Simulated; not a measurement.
# AlCu3: equation of state with r2SCAN

The system is AlCu3.

```
CELL_PARAMETERS angstrom
0.00000 2.88801 2.88801
2.88801 0.00000 2.88801
2.88801 2.88801 0.00000
ATOMIC_POSITIONS crystal
Cu 0.75000 0.75000 0.75000
Cu 0.25000 0.25000 0.25000
Cu 0.50000 0.50000 0.50000
Al 0.00000 0.00000 0.00000
```

The cell comes from a database or a generator and needn't be the stable form of this composition.

```yaml
Program: an electronic-structure code
Task: equation of state
Functional: r2SCAN
Potentials_or_basis: all-electron LAPW, scalar-relativistic
Basis_error_allowed: 0.002 eV/atom
k_mesh: 8 × 8 × 8
Occupations: fermi-dirac, width 0.05 eV
Spin: no spin polarisation
```

```
Equilibrium volume                      : 12.07 Å³/atom
Bulk modulus                            : 150 GPa
Pressure derivative of the bulk modulus : 4.6
```

Energy against volume, from the lowest point:
| volume (Å³/atom) | energy (meV/atom) |
| --- | --- |
| 11.321 | 24.67 |
| 11.562 | 10.91 |
| 11.803 | 2.91 |
| 12.044 | 0.00 |
| 12.285 | 1.68 |
| 12.526 | 7.45 |
| 12.767 | 16.86 |

All runs of the series together: 87 s on 2 threads of Arm Neoverse V2, with other jobs on the host.
